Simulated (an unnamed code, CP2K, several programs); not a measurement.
Energy against volume for MgZnO₂ (R-3m) from a database structure, at fixed shape and fractional coordinates, computed by several methods (PBE and r2SCAN, where shown, with plane waves in the unnamed code); the cell shown is that of r2SCAN. With free coordinates or axes held, a curve is too stiff, and on another method's shape its minimum isn't the method's own volume. Space group R-3m (No. 166), trigonal; a = 3.001 Å, c = 14.625 Å in the conventional setting, 9.50 Å³ an atom. Around Mg lie 6 O at 2.10 Å; around Zn lie 6 O at 2.14 Å; around O lie 3 Mg at 2.10 Å and 3 Zn at 2.14 Å. The values are computed, spin-unpolarised, and not measurements. Energies count from each curve's lowest point; fits are third-order Birch-Murnaghan.

```
Mg Zn O
1.0
     1.50035    0.86622    4.87497
    -1.50035    0.86622    4.87497
     0.00000   -1.73245    4.87497
Mg Zn O
1 1 2
Direct
  0.00000 0.00000 0.00000
  0.50000 0.50000 0.50000
  0.25225 0.25225 0.25225
  0.74775 0.74775 0.74775
```

PBE/SZV (CP2K), on the shape of the cell shown:
```
V (Å³/atom)  E (meV/atom)
      8.363        297.07
      8.933        126.10
      9.504         60.95
     10.074         12.97
     10.644          0.00
```
The lowest point is an end point, so the minimum isn't bracketed.

Task: PBE, on the shape of its own relaxed cell, gives
```
V (Å³/atom)  E (meV/atom)
      9.292         19.46
      9.589          4.61
      9.885          0.00
     10.182          4.18
     10.478         15.76
```
What equilibrium volume and bulk modulus follow?

Result: V₀ = 9.88 Å³ an atom and B₀ = 157 GPa.

PBE/DZVP (CP2K), on the shape of the cell shown:
```tsv
V (Å³/atom)	E (meV/atom)
8.363	177.55
8.933	47.58
9.504	18.68
10.074	0.00
10.644	12.44
```
The points scatter about a smooth fit, so no fit is quoted.

Task: r2SCAN, on the shape of its own relaxed cell, gives
```tsv
V (Å³/atom)	E (meV/atom)
8.933	21.40
9.218	5.08
9.504	0.00
9.789	4.53
10.074	17.27
```
What equilibrium volume and bulk modulus follow?

Result: V₀ = 9.50 Å³ an atom and B₀ = 179 GPa.

light PBE (260 eV, its own mesh), on the shape of the cell shown:

| V (Å³/atom) | E (meV/atom) |
| --- | --- |
| 8.743 | 42.44 |
| 9.123 | 17.35 |
| 9.504 | 0.00 |
| 9.884 | 13.86 |
| 10.264 | 19.10 |
| 10.644 | 23.56 |

The points scatter about a smooth fit, as a low cutoff and a light mesh can make them, so no fit is quoted.

Wall-clock times with 4 atoms in the input, where recorded: PBE single point in the unnamed code (11 runs), 0.76 to 3 s each; r2SCAN single point in the unnamed code (5 runs), 7 to 7.2 s each. They ran on 2 threads of Arm Neoverse N1. The hosts were shared with other jobs. The unnamed code was a development build.
